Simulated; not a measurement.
Two inputs for VOF3

Cell: a computed structure from the Materials Project (it need not be an observed phase), atoms as given.

Space group P4_1 (No. 76); a = 5.8308, c = 8.1759 Å.

```
site  Wyckoff  site symmetry       x       y       z
   V       4a              1  0.0011  0.2740  0.0204
   O       4a              1  0.0222  0.7692  0.7238
  F9       4a              1  0.0157  0.2194  0.7690
 F10       4a              1  0.2244  0.5342  0.4801
 F11       4a              1  0.2255  0.4729  0.0090
```

One atom of each set is listed.

Reference run. Computed with an electronic-structure code: DFT, PBE, plane waves and PAW, scalar-relativistic, 420 eV cutoff, Γ-centred 4×4×3 k-points, Fermi–Dirac smearing 0.02 eV.

(1) The input is changed as follows: `basis.xc_grid`: not typed → 1; `kpoints.mp_grid.grid`: [4, 4, 3] → [1, 1, 1]. What happens to V_zz (10²¹ V/m²) and η?

## Answers

(1) 

| site | V_zz reference | η reference | V_zz changed | η changed |
| --- | --- | --- | --- | --- |
| V | -4.59 | 0.70 | -4.68 | 0.69 |
| O | -1.30 | 0.85 | 1.39 | 0.94 |
| F9 | -6.29 | 0.84 | -6.90 | 0.77 |
| F10 | 7.85 | 0.47 | 8.38 | 0.32 |
| F11 | 6.12 | 0.27 | 6.50 | 0.09 |

The largest change of V_zz along a kept axis is on F9, from -6.29 to -6.90. In per cent, |V_zz| changes by +2 on V, +6 to +10 on F (all sites that start above 0.5, bar those whose gradient vanishes or changes sign or whose main axis turns by over 40°). Where |V_zz| stays above 0.1 and the axes keep their order, η moves most on F11, from 0.27 to 0.09. On O the largest principal value lies along another axis in the second run, so the two V_zz can't be compared directly. SCF iterations: 10 and 10. In the changed run the k-mesh is coarser than the standard one, so its values aren't converged ones.

On the reference run: The largest force is 1.0 eV/Å, so the atoms aren't at the calculated equilibrium and relaxing them would move these values.

Time and hardware: of two timed runs behind this (inputs of 20 atoms), the shorter took 5.3 s of wall time and the longer 56 s, on one thread of Arm Neoverse V1. Launch command: `dft run input.yaml --threads 1 --pin off --max-ram 2560MiB --backend cpu --events-out ev --progress --plain --runs-dir out`. The hosts were shared with other jobs. The program was a development build.
